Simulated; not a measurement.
# AlH3: gradients and densities at the nuclei

Aim: the electric field gradients, contact densities and, where there is spin, contact fields at the nuclei of AlH3, and how far they depend on positions and on the level of theory. The cell is a computed entry of the Materials Project. Planned: a single point, then r2SCAN.

Computed with an electronic-structure code (DFT, PBE, plane-wave PAW, default files, scalar-relativistic, as far as a step names no other, unless a step's input says otherwise).

## Step 1: The structure to begin with

Symmetry: Pnnm, No. 58, orthorhombic system. The conventional cell has a = 5.379 Å, b = 7.340 Å, c = 5.748 Å, α = 90.00°, β = 90.00°, γ = 90.00°. Al (site symmetry m) has 6 H at 1.67 to 1.75 Å as nearest neighbours. Al (site symmetry 2/m) has 6 H at 1.71 to 1.74 Å as nearest neighbours. H (site symmetry 1) is surrounded by 2 Al at 1.71 to 1.72 Å. H (site symmetry m) has 2 Al at 1.71 to 1.75 Å as nearest neighbours. Around H (site symmetry m) lie 2 Al at 1.69 to 1.74 Å. H (site symmetry 2/m) has 2 Al at 1.67 Å as nearest neighbours.

Coordinates:

```cif
data_structure
_symmetry_space_group_name_H-M 'P 1'
_symmetry_Int_Tables_number 1
_cell_length_a 5.3791
_cell_length_b 7.3404
_cell_length_c 5.7477
_cell_angle_alpha 90.000
_cell_angle_beta 90.000
_cell_angle_gamma 90.000
_cell_volume 226.95
loop_
_atom_site_label
_atom_site_type_symbol
_atom_site_fract_x
_atom_site_fract_y
_atom_site_fract_z
_atom_site_occupancy
Al1 Al 0.71222 0.91434 0.00000 1
Al2 Al 0.28778 0.08566 0.00000 1
Al3 Al 0.21222 0.58566 0.50000 1
Al4 Al 0.50000 0.00000 0.50000 1
Al5 Al 0.78778 0.41434 0.50000 1
Al6 Al 0.00000 0.50000 0.00000 1
H1 H 0.29722 0.08403 0.29835 1
H2 H 0.59819 0.13791 0.00000 1
H3 H 0.32566 0.80090 0.50000 1
H4 H 0.70278 0.91597 0.29835 1
H5 H 0.17434 0.30090 0.00000 1
H6 H 0.09819 0.36209 0.50000 1
H7 H 0.20278 0.58403 0.20165 1
H8 H 0.90181 0.63791 0.50000 1
H9 H 0.67434 0.19910 0.50000 1
H10 H 0.00000 0.00000 0.00000 1
H11 H 0.40181 0.86209 0.00000 1
H12 H 0.82566 0.69910 0.00000 1
H13 H 0.79722 0.41597 0.20165 1
H14 H 0.20278 0.58403 0.79835 1
H15 H 0.70278 0.91597 0.70165 1
H16 H 0.79722 0.41597 0.79835 1
H17 H 0.29722 0.08403 0.70165 1
H18 H 0.50000 0.50000 0.50000 1
```

## Step 2: Gradients at the starting positions

Input file input.yaml:

```yaml
crystal:
  lattice:
    - [5.37911882, 0.0, 0.0]
    - [0.0, 7.34038332, 0.0]
    - [0.0, 0.0, 5.74767381]
  atoms:
    - { symbol: Al, position: [0.71222231, 0.9143389, 0.0] }
    - { symbol: Al, position: [0.28777769, 0.0856611, 0.0] }
    - { symbol: Al, position: [0.21222231, 0.5856611, 0.5] }
    - { symbol: Al, position: [0.5, 0.0, 0.5] }
    - { symbol: Al, position: [0.78777769, 0.4143389, 0.5] }
    - { symbol: Al, position: [0.0, 0.5, 0.0] }
    - { symbol: H, position: [0.29722261, 0.0840336, 0.29835157] }
    - { symbol: H, position: [0.59819365, 0.13791224, 0.0] }
    - { symbol: H, position: [0.32566051, 0.80089954, 0.5] }
    - { symbol: H, position: [0.70277739, 0.9159664, 0.29835157] }
    - { symbol: H, position: [0.17433949, 0.30089954, 0.0] }
    - { symbol: H, position: [0.09819365, 0.36208776, 0.5] }
    - { symbol: H, position: [0.20277739, 0.5840336, 0.20164843] }
    - { symbol: H, position: [0.90180635, 0.63791224, 0.5] }
    - { symbol: H, position: [0.67433949, 0.19910046, 0.5] }
    - { symbol: H, position: [0.0, 0.0, 0.0] }
    - { symbol: H, position: [0.40180635, 0.86208776, 0.0] }
    - { symbol: H, position: [0.82566051, 0.69910046, 0.0] }
    - { symbol: H, position: [0.79722261, 0.4159664, 0.20164843] }
    - { symbol: H, position: [0.20277739, 0.5840336, 0.79835157] }
    - { symbol: H, position: [0.70277739, 0.9159664, 0.70164843] }
    - { symbol: H, position: [0.79722261, 0.4159664, 0.79835157] }
    - { symbol: H, position: [0.29722261, 0.0840336, 0.70164843] }
    - { symbol: H, position: [0.5, 0.5, 0.5] }
kpoints:
  mp_grid: { grid: [5, 4, 5] }
scf:
  occupations: { method: fermi_dirac, width: 0.02 }
hamiltonian:
  xc: pbe
  pseudopotentials: { kind: paw }
output:
  forces: true
  stress: true
  populations: true
  efg:
    quadrupole_moments_barn: { Al: 0.1466, H: 0.00285783 }
    contact_densities: true
  write_density: true
  write_potential: true
  elf: true
  volumetric_format: npy
```

Run with:

```console
$ dft run input.yaml --threads 1 --pin off --max-ram 2560MiB --backend cpu --events-out ev --progress --plain --runs-dir out
```

The log of the run:

```text
Warning: RAYON_NUM_THREADS=1 ignored (pool sized by the plan → 1); use --threads N
Engine: dft, x86_64-unknown-linux-gnu
Pseudopotentials: kind: paw
Pseudopotential: Al, paw, valence charge 3, recommended cutoff 420 eV (normal), Al.paw
Pseudopotential: H, paw, valence charge 1, recommended cutoff 420 eV (normal), H.paw
Functional definition: PBE
  parameter kappa = 0.804
  parameter beta = 0.06672455060314922
  exchange = pbe_x(kappa = kappa, mu = beta*pi^2/3)
  correlation = pbe_c(beta = beta)
Crystal: 24 atoms, lattice volume = 226.946 Å³
Basis set: ecut = 420 eV, 4411 PW (Γ), exchange–correlation on 72×100×80 points (8 copies of the dense FFT grid, shifted against one another)
Bands: 42, of which v1, the nominal top of the filled ones, is band 18 counted from 1 (17 counted from 0)
Symmetry: 8 space group operations
Space group: Pnnm (ITA 58), of the structure as read, at distance tolerance 6.1e-5 Å
k-points: 27 of 100
Non-local potential: Al, projectors of the file, l = 0: 2, l = 1: 2, l = 2: 1
Non-local potential: H, projectors of the file, l = 0: 2, l = 1: 1
PAW form: soft (Blöchl's): semilocal exchange-correlation on the pseudo side does not see the compensation charge
PAW one-centre angular grid: Al, 110 points (default); XC on 64 Gauss nodes
PAW one-centre angular grid: H, 110 points (default); XC on 64 Gauss nodes
Initial density: superposition of atomic densities (neutral atoms: chi_scale 0, normalization atom), corrected by the library's trained network
Initial wavefunctions: pseudopotential atomic-orbital guess
Functional: x = pbe(κ = 0.804, μ = 0.2195149727645171), c = pbe(β = 0.06672455060314922)
SCF iter   1: F=—  HF=-3510.649149 eV  |F-HF|=—  |Δ(HF+E_count)|=         —  Δρ=3.09e-3  dr2=3.04e-2  ethr=1.77e-3  ⟨swp⟩=6.3  Hψ=5967  notcnv=0  defer=237
preconditioner: auto → Resta (q_TF=auto, 2.007 Å⁻¹)  ε∞=2.7  [insulator: Δε(μ)=3.400 eV  Ē_g=11.183 eV  σ=0.020 eV  W_gap=1.00  n_scr=28 (ndim 8)  ℏωp=14.8 eV  f_vac=0.005  D(μ)=0.00/eV (n_scr^D=0)  ε∞_Penn≈2.7]
SCF iter   2: F=—  HF=-3510.643153 eV  |F-HF|=—  |Δ(HF+E_count)|=   6.00e-3  Δρ=1.38e-3  dr2=6.32e-3  ethr=8.44e-5  ⟨swp⟩=2.0  Hψ=1547  notcnv=0  defer=468
SCF iter   3: F=—  HF=-3510.642407 eV  |F-HF|=—  |Δ(HF+E_count)|=   7.46e-4  Δρ=2.57e-4  dr2=1.45e-4  ethr=1.75e-5  ⟨swp⟩=2.3  Hψ=1262  notcnv=0  defer=468
SCF iter   4: F=—  HF=-3510.642510 eV  |F-HF|=—  |Δ(HF+E_count)|=   1.03e-4  Δρ=5.33e-5  dr2=8.41e-6  ethr=4.04e-7  ⟨swp⟩=2.7  Hψ=1196  notcnv=0  defer=468
SCF iter   5: F=—  HF=-3510.642575 eV  |F-HF|=—  |Δ(HF+E_count)|=   6.46e-5  Δρ=1.13e-5  dr2=3.98e-7  ethr=2.33e-8  ⟨swp⟩=2.0  Hψ=1152  notcnv=0  defer=468
SCF iter   6: F=-3510.642575 eV  HF=-3510.642575 eV  |F-HF|=2.82e-8  |Δ(HF+E_count)|=   6.79e-7  Δρ=2.44e-6  dr2=2.26e-8  ethr=2.78e-10  ⟨swp⟩=18.1  Hψ=9602  notcnv=0
SCF 1 converged in 6 iterations: F = -3510.642575 eV  dr2 = 2.26e-8
SCF converged after 6 iterations
Free energy (F): -3510.642575 eV
Harris-Foulkes:  -3510.642575 eV  (|F-HF|=2.82e-8)
Internal energy: -3510.642575 eV  (E = F + TS)
E sigma→0 (E₀):  -3510.642575 eV
Fermi energy:    2.309424 eV
--- Per-component energies (eV) ---
  E_band       = -103.771309
  E_kinetic    = 401.184103
  E_local      = -392.386824  (includes V_loc(G=0)·N_el)
  E_nonlocal   = 86.039878
  E_hartree    = 112.185828
  E_xc         = -404.961042
  E_vxc        = -388.695344  (∫ρ·V_xc dr)
  E_paw        = -2814.052463  (= ΣΔE_a)
  E_vpaw       = -34.260142  (= ΣTr[D̂ρ^β])
  E_aug_tail   = -0.023715  (compensation charges beyond the density's cutoff)
  E_ewald      = -498.628340
  E_smearing   = -0.000000  (= −TS)
  E_closure    = 0.000000  (closes the sum)
  Σ components = -3510.642575   (vs F -3510.642575, Δ=0.00e0)
--- Forces (eV/Å), atoms counted from 1 ---
  atom   1  Al    -0.02560269    -0.01880739    -0.00000000
  atom   2  Al     0.02560269     0.01880739     0.00000000
  atom   3  Al    -0.02560269     0.01880739     0.00000000
  atom   4  Al     0.00000000    -0.00000000     0.00000000
  atom   5  Al     0.02560269    -0.01880739     0.00000000
  atom   6  Al     0.00000000     0.00000000     0.00000000
  atom   7  H     -0.05431555     0.03418664     0.02924679
  atom   8  H      0.08322232     0.12652956    -0.00000000
  atom   9  H     -0.02071119     0.01127182     0.00000000
  atom  10  H      0.05431555    -0.03418664     0.02924679
  atom  11  H      0.02071119     0.01127182    -0.00000000
  atom  12  H      0.08322232    -0.12652956    -0.00000000
  atom  13  H      0.05431555     0.03418664    -0.02924679
  atom  14  H     -0.08322232     0.12652956     0.00000000
  atom  15  H      0.02071119    -0.01127182    -0.00000000
  atom  16  H      0.00000000    -0.00000000     0.00000000
  atom  17  H     -0.08322232    -0.12652956     0.00000000
  atom  18  H     -0.02071119    -0.01127182     0.00000000
  atom  19  H     -0.05431555    -0.03418664    -0.02924679
  atom  20  H      0.05431555     0.03418664     0.02924679
  atom  21  H      0.05431555    -0.03418664    -0.02924679
  atom  22  H     -0.05431555    -0.03418664     0.02924679
  atom  23  H     -0.05431555     0.03418664    -0.02924679
  atom  24  H      0.00000000    -0.00000000     0.00000000
  max |Σ_I F_I| component: 2.08e-17 eV/Å
--- Stress (GPa, compression-positive) ---
        2.382875      -0.000000      -0.000000
       -0.000000       2.119696       0.000000
       -0.000000       0.000000       1.886344
  P = ⅓ Tr σ = 2.1296 GPa (21.296 kbar)
--- PAW observables at the nuclei: V_zz in 10²¹ V/m², potentials from the cell's mean, atoms counted from 1 ---
  atom   1  Al V_zz =    -0.781833   η = 0.5521   by run symmetry: allowed   C_q = -2.7714 MHz
            electrostatic potential = -1222.843480 V   contact ρ = 10081.346017 e/Å³
  atom   2  Al V_zz =    -0.781833   η = 0.5521   by run symmetry: allowed   C_q = -2.7714 MHz
            electrostatic potential = -1222.843480 V   contact ρ = 10081.346017 e/Å³
  atom   3  Al V_zz =    -0.781833   η = 0.5521   by run symmetry: allowed   C_q = -2.7714 MHz
            electrostatic potential = -1222.843480 V   contact ρ = 10081.346017 e/Å³
  atom   4  Al V_zz =    +0.981331   η = 0.1625   by run symmetry: allowed   C_q = +3.4786 MHz
            electrostatic potential = -1222.557015 V   contact ρ = 10081.647690 e/Å³
  atom   5  Al V_zz =    -0.781833   η = 0.5521   by run symmetry: allowed   C_q = -2.7714 MHz
            electrostatic potential = -1222.843480 V   contact ρ = 10081.346017 e/Å³
  atom   6  Al V_zz =    +0.981331   η = 0.1625   by run symmetry: allowed   C_q = +3.4786 MHz
            electrostatic potential = -1222.557015 V   contact ρ = 10081.647690 e/Å³
  atom   7  H  V_zz =    +1.217871   η = 0.2288   by run symmetry: allowed   C_q = +0.0842 MHz
            electrostatic potential = -38.055858 V   contact ρ = 3.116852 e/Å³
  atom   8  H  V_zz =    -0.634186   η = 0.8215   by run symmetry: allowed   C_q = -0.0438 MHz
            electrostatic potential = -38.168507 V   contact ρ = 3.055675 e/Å³
  atom   9  H  V_zz =    +1.500682   η = 0.0179   by run symmetry: allowed   C_q = +0.1037 MHz
            electrostatic potential = -38.190748 V   contact ρ = 3.142274 e/Å³
  atom  10  H  V_zz =    +1.217871   η = 0.2288   by run symmetry: allowed   C_q = +0.0842 MHz
            electrostatic potential = -38.055858 V   contact ρ = 3.116852 e/Å³
  atom  11  H  V_zz =    +1.500682   η = 0.0179   by run symmetry: allowed   C_q = +0.1037 MHz
            electrostatic potential = -38.190748 V   contact ρ = 3.142274 e/Å³
  atom  12  H  V_zz =    -0.634186   η = 0.8215   by run symmetry: allowed   C_q = -0.0438 MHz
            electrostatic potential = -38.168507 V   contact ρ = 3.055675 e/Å³
  atom  13  H  V_zz =    +1.217871   η = 0.2288   by run symmetry: allowed   C_q = +0.0842 MHz
            electrostatic potential = -38.055858 V   contact ρ = 3.116852 e/Å³
  atom  14  H  V_zz =    -0.634186   η = 0.8215   by run symmetry: allowed   C_q = -0.0438 MHz
            electrostatic potential = -38.168507 V   contact ρ = 3.055675 e/Å³
  atom  15  H  V_zz =    +1.500682   η = 0.0179   by run symmetry: allowed   C_q = +0.1037 MHz
            electrostatic potential = -38.190748 V   contact ρ = 3.142274 e/Å³
  atom  16  H  V_zz =    +1.754301   η = 0.0027   by run symmetry: allowed   C_q = +0.1212 MHz
            electrostatic potential = -38.163585 V   contact ρ = 3.234586 e/Å³
  atom  17  H  V_zz =    -0.634186   η = 0.8215   by run symmetry: allowed   C_q = -0.0438 MHz
            electrostatic potential = -38.168507 V   contact ρ = 3.055675 e/Å³
  atom  18  H  V_zz =    +1.500682   η = 0.0179   by run symmetry: allowed   C_q = +0.1037 MHz
            electrostatic potential = -38.190748 V   contact ρ = 3.142274 e/Å³
  atom  19  H  V_zz =    +1.217871   η = 0.2288   by run symmetry: allowed   C_q = +0.0842 MHz
            electrostatic potential = -38.055858 V   contact ρ = 3.116852 e/Å³
  atom  20  H  V_zz =    +1.217871   η = 0.2288   by run symmetry: allowed   C_q = +0.0842 MHz
            electrostatic potential = -38.055858 V   contact ρ = 3.116852 e/Å³
  atom  21  H  V_zz =    +1.217871   η = 0.2288   by run symmetry: allowed   C_q = +0.0842 MHz
            electrostatic potential = -38.055858 V   contact ρ = 3.116852 e/Å³
  atom  22  H  V_zz =    +1.217871   η = 0.2288   by run symmetry: allowed   C_q = +0.0842 MHz
            electrostatic potential = -38.055858 V   contact ρ = 3.116852 e/Å³
  atom  23  H  V_zz =    +1.217871   η = 0.2288   by run symmetry: allowed   C_q = +0.0842 MHz
            electrostatic potential = -38.055858 V   contact ρ = 3.116852 e/Å³
  atom  24  H  V_zz =    +1.754301   η = 0.0027   by run symmetry: allowed   C_q = +0.1212 MHz
            electrostatic potential = -38.163585 V   contact ρ = 3.234586 e/Å³
--- Band table (eV; the first three rows and the last of 27) ---
  k-point 0: bands = ["-8.1794", "-6.9660", "-4.7722", "-4.6376", "-4.1441", "-3.5617", "-3.1688", "-2.9545", "-2.6955", "-2.5957", "-2.1865", "-1.9039", "-1.0909", "-1.0631", "-0.9918", "-0.9759", "-0.6544", "0.1387", "4.2889", "4.3442", "4.9532", "5.9785", "5.9967", "6.2022", "6.5075", "6.6346", "7.3033", "8.4299", "8.4960", "8.5331", "8.5640", "8.7064", "8.7203", "10.1824", "10.1968", "10.4455", "10.6566", "10.7856", "11.2467", "11.2880", "11.3979", "11.4568"]
  k-point 1: bands = ["-8.0266", "-6.8761", "-5.4802", "-4.5130", "-4.2809", "-4.0486", "-3.0816", "-2.6265", "-2.3420", "-2.2082", "-2.1990", "-1.8537", "-1.4718", "-1.0819", "-0.9397", "-0.8734", "-0.3676", "0.1030", "4.5991", "4.6094", "4.6473", "5.4001", "5.8858", "6.6066", "6.7396", "7.1910", "7.4970", "7.9317", "8.2226", "8.3199", "8.7032", "8.7634", "8.8643", "9.4194", "9.8842", "9.9098", "10.0809", "10.7547", "10.8939", "10.9694", "11.3145", "11.7281"]
  k-point 2: bands = ["-7.5860", "-6.9924", "-5.8871", "-5.2856", "-4.1826", "-3.9201", "-2.8592", "-2.8269", "-2.7166", "-2.6009", "-1.5192", "-1.2282", "-1.1025", "-1.0813", "-0.7851", "-0.6459", "-0.3981", "-0.0973", "4.2812", "4.6337", "5.4688", "5.5416", "5.7395", "6.4486", "6.9037", "7.3794", "7.4237", "7.4482", "7.8510", "8.2878", "8.3167", "8.5560", "9.1398", "9.4418", "9.6356", "9.6970", "9.9103", "10.1971", "10.5866", "10.6550", "11.4642", "11.8669"]
  k-point 26: bands = ["-6.7594", "-6.7594", "-5.7479", "-5.7479", "-5.1385", "-5.1385", "-3.2843", "-3.2843", "-2.1159", "-2.1159", "-1.5757", "-1.5757", "-0.7510", "-0.7510", "-0.4480", "-0.4480", "0.2596", "0.2596", "4.5830", "4.5830", "5.8474", "5.8474", "6.1002", "6.1002", "6.9178", "6.9178", "7.3686", "7.3686", "7.6968", "7.6968", "8.7060", "8.7060", "9.1400", "9.1400", "9.7076", "9.7076", "10.4912", "10.4912", "10.8614", "10.8614", "11.6208", "11.6208"]
--- Löwdin populations: 24 sites ---
  site symbol       q [e]
     0     Al      2.2720
     1     Al      2.2720
     2     Al      2.2720
     3     Al      2.2299
     4     Al      2.2720
     5     Al      2.2299
     6      H      1.2177
     7      H      1.1844
     8      H      1.2530
     9      H      1.2177
    10      H      1.2530
    11      H      1.1844
    12      H      1.2177
    13      H      1.1844
    14      H      1.2530
    15      H      1.2693
    16      H      1.1844
    17      H      1.2530
    18      H      1.2177
    19      H      1.2177
    20      H      1.2177
    21      H      1.2177
    22      H      1.2177
    23      H      1.2693
  spilling = 0.011741 (of n_electrons = 36.000000)
```

It took 21 s on 1 thread of AMD EPYC 7R13 (Zen 3), shared host; peak memory 0.58 GiB.

At the end: gap on the mesh 3.40 eV, largest force 0.151 eV/Å, pressure 2.1 GPa.

Site by site (atoms counted from 1):

| site | atoms | first shell | V_zz (10²¹ V/m²) | η | C_Q (MHz) |
| --- | --- | --- | --- | --- | --- |
| Al1 | 1, 2, 3, 5 | 6 H at 1.67–1.75 Å | -0.78 | 0.55 | -2.77 (²⁷Al) |
| Al4 | 4, 6 | 6 H at 1.71–1.74 Å | 0.98 | 0.16 | 3.48 (²⁷Al) |
| H7 | 7, 10, 13, 19, … | 2 Al at 1.71–1.72 Å, angle 134°; also 1 Al at 3.08 Å | 1.22 | 0.23 | 0.084 (²H) |
| H8 | 8, 12, 14, 17 | 2 Al at 1.71–1.75 Å, angle 98°; also 2 Al at 3.09 Å | -0.63 | 0.82 | -0.044 (²H) |
| H9 | 9, 11, 15, 18 | 2 Al at 1.69–1.74 Å, angle 168° | 1.50 | 0.02 | 0.104 (²H) |
| H16 | 16, 24 | 2 Al at 1.67 Å, angle 180° | 1.75 | 0.00 | 0.121 (²H) |

V_zz is the principal component of the electric field gradient with the largest magnitude, η = (V_xx − V_yy)/V_zz and C_Q = eQV_zz/h. Quadrupole moments are those of Pyykkö's year-2017 table.

Direction of the V_zz axis (Cartesian unit vector):

```tsv
site	atom	x	y	z
Al1	1	0.98	-0.19	0.00
Al4	4	0.34	0.94	0.00
H7	7	0.37	-0.20	0.91
H8	8	0.00	0.00	1.00
H9	9	0.45	0.89	0.00
H16	16	0.93	0.38	0.00
```

Density in a lattice plane of the grid's cell (edges 5.38 and 7.34 Å, at 0.000 of the third edge), which holds Al and H.

Values in e/Å³, 12 rows by 8 columns:
```
0.37 0.16 0.20 0.82 0.53 0.11 0.07 0.27
0.08 0.04 0.13 1.04 0.51 0.16 0.18 0.21
0.10 0.03 0.04 0.11 0.10 0.12 0.55 0.65
0.18 0.08 0.05 0.03 0.02 0.06 0.55 0.93
0.12 0.17 0.10 0.02 0.01 0.02 0.14 0.28
0.06 0.13 0.10 0.02 0.01 0.02 0.10 0.13
0.12 0.28 0.14 0.02 0.01 0.02 0.10 0.17
0.18 0.93 0.55 0.06 0.02 0.03 0.05 0.08
0.10 0.65 0.55 0.12 0.10 0.11 0.04 0.03
0.08 0.21 0.18 0.16 0.51 1.04 0.13 0.04
0.37 0.27 0.07 0.11 0.53 0.82 0.20 0.16
2.15 0.45 0.14 0.26 0.30 0.26 0.14 0.45
```
Columns run along the first of these edges and rows up along the second, over one cell in 8 and 12 even steps from the bottom left corner. Atoms in the plane (fractional): Al at (0.71, 0.91), Al at (0.29, 0.09), Al at (0.00, 0.50), H at (0.60, 0.14), H at (0.17, 0.30), H at (0.00, 0.00), H at (0.40, 0.86), H at (0.83, 0.70).

ELF in the same plane.

Ten even steps from '0' (0.00) to '9' (1.00):
```
999526999741000699
885238999982000167
210049999993002332
100027999962379974
510001588622699999
610000001102899999
521110000002899999
112221000000368996
001221000000012320
100111000000011100
002321000000012210
169986300000012221
599999820000001112
699999820110000001
599999622688510001
147997326999972000
223320039999994001
876100028999983258
999600014799962599
999711455455411799
```
Columns run along the first of these edges and rows up along the second, over one cell in 18 and 20 even steps from the bottom left corner. Atoms in the plane (fractional): Al at (0.71, 0.91), Al at (0.29, 0.09), Al at (0.00, 0.50), H at (0.60, 0.14), H at (0.17, 0.30), H at (0.00, 0.00), H at (0.40, 0.86), H at (0.83, 0.70).

Both are smooth fields of the valence electrons: close to the nuclei they are not physical.

Outside the cores ELF peaks at 1.00 at H.

(Part 1 of 2 ends here.)
